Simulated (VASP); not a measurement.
# MgCO3 (R-3c) in VASP: a series of runs

One crystal, MgCO3, is run at these levels: PBEsol; tasks: relaxation of cell and atoms.

Program: VASP 6.6.1. These are calculated values, not measurements. Logs are shortened: lines on timing, memory, paths and dates and some standing lists are left out, and cuts for length are marked.

## (1) The structure

Symmetry: R-3c, No. 167, trigonal system. Conventional cell: a = 4.633 Å, b = 4.633 Å, c = 15.016 Å, α = 90.00°, β = 90.00°, γ = 120.00°. Mg (site symmetry -3) has 6 O at 2.10 Å as nearest neighbours. C (site symmetry 32) is surrounded by 3 O at 1.29 Å. Around O (site symmetry 2) lie 1 C at 1.29 Å.

## (2) Relaxation of cell and atoms, PBEsol

Input file INCAR:

```
SYSTEM = MgCO3
ALGO     = Normal         ! electronic algorithm
EDIFF    = 1E-7           ! SCF threshold, eV
EDIFFG   = -0.002         ! ionic threshold
ENCUT    = 520            ! plane-wave cutoff, eV
GGA      = PS             ! functional
IBRION   = 2              ! ionic algorithm
ISIF     = 3              ! what is computed and relaxed
ISMEAR   = 0              ! smearing method
KPAR     = 4            
LASPH    = .True.         ! aspherical terms in the spheres
LCHARG   = .False.        ! write CHGCAR
LREAL    = .False.        ! projectors in reciprocal space
LWAVE    = .False.        ! write WAVECAR
NELM     = 80             ! most SCF steps
NSW      = 80             ! ionic steps
PREC     = Accurate       ! precision mode
SIGMA    = 0.02           ! smearing width, eV
```

Input file KPOINTS:

```
k-points
0
Gamma
  9 9 9
  0 0 0
```

Input file POSCAR:

```
MgCO3
1.0
    2.3165000000      1.3374319000      5.0053333300
   -2.3165000000      1.3374319000      5.0053333300
    0.0000000000     -2.6748638000      5.0053333300
Mg C O
2 2 6
Direct
    0.0000000000      0.0000000000      0.0000000000
    0.5000000000      0.5000000000      0.5000000000
    0.2500000000      0.2500000000      0.2500000000
    0.7500000000      0.7500000000      0.7500000000
    0.5276000000      0.9724000000      0.2500000000
    0.2500000000      0.5276000000      0.9724000000
    0.9724000000      0.2500000000      0.5276000000
    0.4724000000      0.0276000000      0.7500000000
    0.7500000000      0.4724000000      0.0276000000
    0.0276000000      0.7500000000      0.4724000000
```

Potentials or basis: VASP PAW PBE potentials, release 64 (Mg, C, O).

Run with:

```sh
$ cat potpaw_PBE.64/Mg/POTCAR potpaw_PBE.64/C/POTCAR potpaw_PBE.64/O/POTCAR > POTCAR
$ mpirun -np 4 vasp_std > vasp.out
```

OUTCAR:

```text
SYSTEM = MgCO3
   EDIFF = 1E-7
   EDIFFG = -0.002
   ENCUT = 520
   GGA = PS
   IBRION = 2
   ISIF = 3
   ISMEAR = 0
   LASPH = .True.
   LREAL = .False.
   NELM = 80
   NSW = 80
   PREC = Accurate

 ion  position               nearest neighbor table
   1  0.000  0.000  0.000-   6 2.10   9 2.10   8 2.10   5 2.10   7 2.10  10 2.10
   2  0.500  0.500  0.500-   7 2.10  10 2.10   8 2.10   5 2.10   9 2.10   6 2.10
   3  0.250  0.250  0.250-   5 1.29   6 1.29   7 1.29
   4  0.750  0.750  0.750-   8 1.29   9 1.29  10 1.29
   5  0.528  0.972  0.250-   3 1.29   2 2.10   1 2.10
   6  0.250  0.528  0.972-   3 1.29   1 2.10   2 2.10
   7  0.972  0.250  0.528-   3 1.29   2 2.10   1 2.10
   8  0.472  0.028  0.750-   4 1.29   2 2.10   1 2.10
   9  0.750  0.472  0.028-   4 1.29   1 2.10   2 2.10
  10  0.028  0.750  0.472-   4 1.29   2 2.10   1 2.10

  LATTYP: Found a trigonal (rhomboedric) cell.
 ALAT       =     5.6752319848
 COS(alpha) =     0.6667828329

  Lattice vectors:

 A1 = (   2.3165000000,   1.3374319000,   5.0053333300)
 A2 = (  -2.3165000000,   1.3374319000,   5.0053333300)
 A3 = (   0.0000000000,  -2.6748638000,   5.0053333300)

Analysis of symmetry for initial positions (statically):
=====================================================================
 Subroutine PRICEL returns:
 Original cell was already a primitive cell.

 Routine SETGRP: Setting up the symmetry group for a
 trigonal (rhombohedral) supercell.

 Subroutine GETGRP returns: Found 12 space group operations
 (whereof  6 operations were pure point group operations)
 out of a pool of 12 trial point group operations.

The static configuration has the point symmetry S_6 .
 The point group associated with its full space group is D_3d.

Analysis of symmetry for dynamics (positions and initial velocities):
=====================================================================
 Subroutine PRICEL returns:
 Original cell was already a primitive cell.

 Routine SETGRP: Setting up the symmetry group for a
 trigonal (rhombohedral) supercell.

 Subroutine GETGRP returns: Found 12 space group operations
 (whereof  6 operations were pure point group operations)
 out of a pool of 12 trial point group operations.

The dynamic configuration has the point symmetry S_6 .
 The point group associated with its full space group is D_3d.

 Subroutine INISYM returns: Found 12 space group operations
 (whereof  6 operations are pure point group operations),
 and found     1 'primitive' translations

----------------------------------------------------------------------------------------

                                     Primitive cell

  volume of cell :      93.0440

  direct lattice vectors                    reciprocal lattice vectors
     2.316500000  1.337431900  5.005333330     0.215842866  0.124616937  0.066595631
    -2.316500000  1.337431900  5.005333330    -0.215842866  0.124616937  0.066595631
     0.000000000 -2.674863800  5.005333330     0.000000000 -0.249233874  0.066595631

  length of vectors
     5.675231985  5.675231985  5.675231986     0.257977716  0.257977716  0.257977716

  position of ions in fractional coordinates (direct lattice)
     0.000000000  0.000000000  0.000000000
     0.500000000  0.500000000  0.500000000
     0.250000000  0.250000000  0.250000000
     0.750000000  0.750000000  0.750000000
     0.527600000  0.972400000  0.250000000
     0.250000000  0.527600000  0.972400000
     0.972400000  0.250000000  0.527600000
     0.472400000  0.027600000  0.750000000
     0.750000000  0.472400000  0.027600000
     0.027600000  0.750000000  0.472400000

  ion indices of the primitive-cell ions
   primitive index   ion index
                 1           1
                 2           2
                 3           3
                 4           4
                 5           5
                 6           6
                 7           7
                 8           8
                 9           9
                10          10

----------------------------------------------------------------------------------------

 KPOINTS: k-points

Automatic generation of k-mesh.
 Grid dimensions read from file:
 generate k-points for:    9    9    9

 Generating k-lattice:

  Cartesian coordinates                     Fractional coordinates (reciprocal lattice)
     0.023982541  0.013846326  0.007399515     0.111111111  0.000000000  0.000000000
    -0.023982541  0.013846326  0.007399515     0.000000000  0.111111111  0.000000000
     0.000000000 -0.027692653  0.007399515     0.000000000  0.000000000  0.111111111

  Length of vectors
     0.028664191  0.028664191  0.028664191

  Shift w.r.t. Gamma in fractional coordinates (k-lattice)
     0.000000000  0.000000000  0.000000000

 Subroutine IBZKPT returns following result:
 ===========================================

 Found     85 irreducible k-points:

 Following reciprocal coordinates:
            Coordinates               Weight
  0.000000  0.000000  0.000000      1.000000
  0.111111  0.000000 -0.000000      6.000000
  0.222222  0.000000 -0.000000      6.000000
  0.333333 -0.000000 -0.000000      6.000000
  0.444444  0.000000 -0.000000      6.000000
  0.111111  0.111111 -0.000000      6.000000
[... 16 lines left out ...]
 -0.333333  0.333333  0.000000      6.000000
  0.444444  0.444444 -0.000000      6.000000
 [... further k-points ...]
   k-points           NKPTS =     85   k-points in BZ     NKDIM =     85   number of bands    NBANDS=     30
   number of dos      NEDOS =    301   number of ions     NIONS =     10
   total plane-waves  NPLWV =  74088
   dimension x,y,z NGX =    42 NGY =   42 NGZ =   42
   dimension x,y,z NGXF=    84 NGYF=   84 NGZF=   84
   ions per type =               2   2   6
   NGX,Y,Z   is equivalent  to a cutoff of  12.30, 12.30, 12.30 a.u.
   NGXF,Y,Z  is equivalent  to a cutoff of  24.61, 24.61, 24.61 a.u.
 SYSTEM =  MgCO3
   PREC   = accura    normal or accurate (medium, high low for compatibility)
   ISTART =      0    job   : 0-new  1-cont  2-samecut
   ICHARG =      2    charge: 1-file 2-atom 10-const
   ISPIN  =      1    spin polarized calculation?
   LNONCOLLINEAR =      F non collinear calculations
   LSORBIT =      F    spin-orbit coupling
   LASPH  =      T    aspherical Exc in radial PAW
   ENCUT  =  520.0 eV  38.22 Ry    6.18 a.u.  10.55 10.55 10.55*2*pi/ulx,y,z
   NELM   =     80;   NELMIN=  2; NELMDL= -5     # of ELM steps
   EDIFF  = 0.1E-06   stopping-criterion for ELM
   LREAL  =      F    real-space projection
   EDIFFG = -.2E-02   stopping-criterion for IOM
   NSW    =     80    number of steps for IOM
   IBRION =      2    ionic relax: 0-MD 1-quasi-New 2-CG
   NFREE  =      1    steps in history (QN), initial steepest desc. (CG)
   ISIF   =      3    stress and relaxation
   ISYM   =      2    0-nonsym 1-usesym 2-fastsym
   POTIM  = 0.5000    time-step for ionic-motion
   TEBEG  =    0.0;   TEEND  =   0.0 temperature during run
   PSTRESS=    0.0 pullay stress
   NELECT =      48.0000    total number of electrons
   NUPDOWN=      -1.0000    fix difference up-down
   EMIN   =  10.00;   EMAX   =-10.00  energy-range for DOS
   EFERMI =   0.00;   METHOD = LEGACY
   ISMEAR =     0;   SIGMA  =   0.02  broadening in eV -4-tet -1-fermi 0-gaus
   EFERMI_NEDOS =   21; number of points for ismear=-14 and -15
   IALGO  =     38    algorithm
   IMIX   =      4    mixing-type and parameters
     AMIX     =   0.40;   BMIX     =  1.00
     AMIX_MAG =   1.60;   BMIX_MAG =  1.00
  volume/ion in A,a.u.               =       9.30        62.79
  Fermi-wavevector in a.u.,A,eV,Ry     =   1.312983  2.481178 23.455421  1.723925
  Thomas-Fermi vector in A             =   2.443338
   LORBIT       =      0    0 simple, 1 ext, 2 COOP (PROOUT), +10 PAW based schemes
   GGA     = PS    functional components
   LHFCALC =     F    Hartree Fock is set to
   AEXX    =    0.0000 exact exchange contribution
   IVDW    =     0    specifies the selected vdW correction
   LEPSILON=     F    determine dielectric tensor
   LRPA    =     F    only Hartree local field effects (RPA)
 conjugate gradient relaxation of ions
 non-spin polarized calculation
 Gauss-broadening in eV      SIGMA  =   0.02
  energy-cutoff  :      520.00
  volume of cell :       93.04
 maximum number of plane-waves:      2530
 NGX is ok and might be reduce to    42
   NGX = 21   NGY = 21   NGZ = 21

--------------------------------------- Ionic step        1  -------------------------------------------

 number of electron      48.0000008 magnetization

 Free energy of the ion-electron system (eV)
  ---------------------------------------------------
  ext. energy  EPLUGINS =         0.00000000
  ---------------------------------------------------
  free energy    TOTEN  =       -74.96030626 eV

  energy without entropy =      -74.96030626  energy(sigma->0) =      -74.96030626

------------------------ aborting loop because EDIFF is reached ----------------------------------------

  FORCE on cell =-STRESS in cart. coord.  units (eV):
  Direction    XX          YY          ZZ          XY          YZ          ZX
  --------------------------------------------------------------------------------------
  -------------------------------------------------------------------------------------
  Total        1.7679856      1.7679856     -0.7117254      0.0000000      0.0000000      0.0000000
  in kB       30.4439544     30.4439545    -12.2556070      0.0000000      0.0000000      0.0000000
  external PRESSURE =      16.2107673 kB  Pullay stress =       0.0000000 kB
[... 113 lines left out ...]
  FREE ENERGIE OF THE ION-ELECTRON SYSTEM (eV)
  ---------------------------------------------------
  free  energy   TOTEN  =       -74.9698492833 eV

  energy  without entropy=      -74.9698492833  energy(sigma->0) =      -74.96984928

[... ionic steps 4 to 8 ...]

--------------------------------------- Ionic step        9  -------------------------------------------

 number of electron      48.0000012 magnetization

------------------------ aborting loop because EDIFF is reached ----------------------------------------

  FORCE on cell =-STRESS in cart. coord.  units (eV):
  Direction    XX          YY          ZZ          XY          YZ          ZX
  --------------------------------------------------------------------------------------
  -------------------------------------------------------------------------------------
  Total       -0.0120730     -0.0120730      0.0133045      0.0000000      0.0000000      0.0000000
  in kB       -0.2083899     -0.2083899      0.2296476      0.0000000      0.0000000      0.0000000
  external PRESSURE =      -0.0623774 kB  Pullay stress =       0.0000000 kB
[... 73 lines left out ...]
  energy  without entropy=      -74.9723530579  energy(sigma->0) =      -74.97235306

--------------------------------------- Ionic step       11  -------------------------------------------

 number of electron      48.0000012 magnetization

 Free energy of the ion-electron system (eV)
  ---------------------------------------------------
  ext. energy  EPLUGINS =         0.00000000
  ---------------------------------------------------
  free energy    TOTEN  =       -74.97237852 eV

  energy without entropy =      -74.97237852  energy(sigma->0) =      -74.97237852

 E-fermi :   2.0873     XC(G=0): -10.7898

 val. band max:        1.9784884473   @ k =  -0.3333   0.3333   0.0000
 cond. band min:       6.9485473253   @ k =   0.3333   0.3333   0.3333
 fundamental gap:      4.9700588780
 Fermi energy:         2.0872961284

 k-point     1 :       0.0000    0.0000    0.0000
  band No.  band energies     occupation
      1     -19.9885      2.00000
      2     -19.4098      2.00000
      3     -16.4730      2.00000
      4     -16.4730      2.00000
      5     -16.2908      2.00000
      6     -16.2908      2.00000
[... 781 lines left out ...]
     29      12.2466      0.00000
     30      12.5258      0.00000

 [... further k-points ...]
[... 5 lines left out ...]
  --------------------------------------------------------------------------------------
  -------------------------------------------------------------------------------------
  Total        0.0089059      0.0089059      0.0077270      0.0000000      0.0000000     -0.0000000
  in kB        0.1537251      0.1537251      0.1333771      0.0000000      0.0000000     -0.0000000
  external PRESSURE =       0.1469424 kB  Pullay stress =       0.0000000 kB
[... 25 lines left out ...]
  FREE ENERGIE OF THE ION-ELECTRON SYSTEM (eV)
  ---------------------------------------------------
  free  energy   TOTEN  =       -74.9723785241 eV

  energy  without entropy=      -74.9723785241  energy(sigma->0) =      -74.97237852

 reached required accuracy - stopping structural energy minimisation
```

It took 20 min on 4 MPI ranks of AMD EPYC 7R43 (Zen 3), shared host; peak memory 0.38 GiB.

Results:

| Quantity | Value |
| --- | --- |
| Free energy | -74.9724 eV |
| Relaxed volume | 9.28 Å³/atom |
| Relaxed cell | a = 5.640 Å, b = 5.640 Å, c = 5.640 Å, α = 48.67°, β = 48.67°, γ = 48.67° |
| Space group after relaxing (to 0.05 Å) | R-3c (No. 167) |
| Energy gained by relaxing | 1.2 meV/atom |
| Ionic steps | 11 |
| Pressure after relaxing | 0.0 GPa |
| Band gap on the k mesh | 4.97 eV, indirect (least direct gap 5.58 eV) |

The path:
```tsv
step	energy change (eV)	largest force (eV/Å)	pressure (GPa)	volume (Å³)
1	0.0000	0.4494	1.62	93.04
2	0.1155	1.5609	-7.16	94.31
3	-0.0095	0.0216	-0.41	93.31
4	-0.0095	0.0124	-0.37	93.31
5	-0.0108	0.0155	-0.17	93.08
6	-0.0117	0.0217	0.22	92.66
7	-0.0120	0.0105	0.06	92.77
8	-0.0121	0.0053	-0.01	92.82
9	-0.0121	0.0056	-0.01	92.82
10	-0.0120	0.0238	0.11	92.81
11	-0.0121	0.0003	0.01	92.82
```

Final structure:
```yaml
crystal:
  lattice:
    - [2.32419, 1.34187, 4.96028]
    - [-2.32419, 1.34187, 4.96028]
    - [0.00000, -2.68375, 4.96028]
  atoms:
    - { symbol: Mg, position: [0.00000, 0.00000, 0.00000] }
    - { symbol: Mg, position: [0.50000, 0.50000, 0.50000] }
    - { symbol: C, position: [0.25000, 0.25000, 0.25000] }
    - { symbol: C, position: [0.75000, 0.75000, 0.75000] }
    - { symbol: O, position: [0.52809, 0.97191, 0.25000] }
    - { symbol: O, position: [0.25000, 0.52809, 0.97191] }
    - { symbol: O, position: [0.97191, 0.25000, 0.52809] }
    - { symbol: O, position: [0.47191, 0.02809, 0.75000] }
    - { symbol: O, position: [0.75000, 0.47191, 0.02809] }
    - { symbol: O, position: [0.02809, 0.75000, 0.47191] }
```

Levels at points of the mesh, in eV from the valence-band top:
```csv
k point,band 21,band 22,band 23,band 24,band 25,band 26,band 27,band 28
"(0.00, 0.00, 0.00)",-1.43,-0.89,-0.40,-0.40,5.32,5.82,6.18,10.53
```

Caveat: the PAW data sets were made with another functional, which shifts forces and pressure a little; an odd mesh through Γ misses points on the zone boundary, where band edges often lie.

## (3) Relaxation of cell and atoms, PBEsol

This run uses another cell than the first one, of 9.28 Å³/atom, 0.998 times its volume.

INCAR is that of step 2.

KPOINTS is that of step 2.

Input file POSCAR:

```
MgCO3                                   
1.0
    2.3241925933      1.3418732208      4.9602828765
   -2.3241925933      1.3418732208      4.9602828765
   -0.0000000000     -2.6837464416      4.9602828765
  Mg              C               O             
     2     2     6
Direct
     0.0000000000000000    0.0000000000000000    0.0000000000000000
     0.5000000000000000    0.5000000000000000    0.5000000000000000
     0.2500000000000000    0.2500000000000000    0.2500000000000000
     0.7500000000000000    0.7500000000000000    0.7500000000000000
     0.5280923268546358    0.9719076731453642    0.2500000000000000
     0.2500000000000326    0.5280923268546683    0.9719076731452990
     0.9719076731453317    0.2499999999999674    0.5280923268547010
     0.4719076731453642    0.0280923268546358    0.7500000000000000
     0.7499999999999672    0.4719076731453314    0.0280923268547011
     0.0280923268546684    0.7500000000000328    0.4719076731452989
```

Potentials or basis: VASP PAW PBE potentials, release 64 (Mg, C, O).

Run with:

```sh
$ cat potpaw_PBE.64/Mg/POTCAR potpaw_PBE.64/C/POTCAR potpaw_PBE.64/O/POTCAR > POTCAR
$ mpirun -np 4 vasp_std > vasp.out
```

Wall time 3.7 min (4 MPI ranks of AMD EPYC 7R43 (Zen 3), shared host); peak memory 0.34 GiB.

Results (log left out):

```yaml
Free_energy: -74.9720 eV
Pressure_after_relaxing: 0.0 GPa
Band_gap_on_the_k_mesh: 4.97 eV, indirect (least direct gap 5.58 eV)
```

Final structure:
```yaml
crystal:
  lattice:
    - [2.32419, 1.34187, 4.96028]
    - [-2.32419, 1.34187, 4.96028]
    - [0.00000, -2.68375, 4.96028]
  atoms:
    - { symbol: Mg, position: [0.00000, 0.00000, 0.00000] }
    - { symbol: Mg, position: [0.50000, 0.50000, 0.50000] }
    - { symbol: C, position: [0.25000, 0.25000, 0.25000] }
    - { symbol: C, position: [0.75000, 0.75000, 0.75000] }
    - { symbol: O, position: [0.52809, 0.97191, 0.25000] }
    - { symbol: O, position: [0.25000, 0.52809, 0.97191] }
    - { symbol: O, position: [0.97191, 0.25000, 0.52809] }
    - { symbol: O, position: [0.47191, 0.02809, 0.75000] }
    - { symbol: O, position: [0.75000, 0.47191, 0.02809] }
    - { symbol: O, position: [0.02809, 0.75000, 0.47191] }
```

Levels at points of the mesh, in eV from the valence-band top:
```tsv
k point	band 22	band 23	band 24	band 25	band 26	band 27
(0.00, 0.00, 0.00)	-0.89	-0.40	-0.40	5.32	5.82	6.18
```

Caveat: the relaxation stopped at its first step, so nothing moved; the PAW data sets were made with another functional, which shifts forces and pressure a little; an odd mesh through Γ misses points on the zone boundary, where band edges often lie.
